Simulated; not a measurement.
Crystal: TiRh.

```xyz
2
Lattice="3.1152 0.0000 0.0000 0.0000 3.1152 0.0000 0.0000 0.0000 3.1152" Properties=species:S:1:pos:R:3 pbc="T T T"
Rh    0.0000    0.0000    0.0000
Ti    1.5576    1.5576    1.5576
```

The cell comes from a database or a generator and needn't be the stable form of this composition.

Base run:

- Program: an electronic-structure code
- Functional: r2SCAN
- Potentials or basis: built-in PAW
- Cutoff: 500 eV (not typed: the program's choice for these potentials)
- k mesh: 9 × 9 × 9
- Occupations: fermi-dirac, width 0.05 eV
- Spin: no spin polarisation

Its results: band gap on the k mesh none (metal or under the smearing width); pressure -4.5 GPa.

Q: The run is repeated on the same cell with these changes: functional from r2SCAN to PBE; cutoff from 500 eV (not typed: the program's choice for these potentials) to 420 eV (not typed: the program's choice for these potentials); occupations from fermi-dirac, width 0.05 eV to gaussian, width 0.012 eV. What comes out?

A: Band gap on the k mesh none (metal or under the smearing width); pressure -0.9 GPa.

Caveats: the PAW data sets come from PBE, with cores solved anew for the run's functional, which leaves a small shift of forces and pressure (some runs).

Wall times with 2 atoms in the input: PBE single point, 0.61 s; r2SCAN band structure, 2.8 s. They ran on 2 threads of Arm Neoverse V2. Launch command: `dft run input.yaml --threads 2 --pin off --max-ram 5632MiB --backend cpu --events-out ev --progress --plain --runs-dir out`. Each time covers all that its run computed. The hosts were shared with other jobs. The program was a development build.
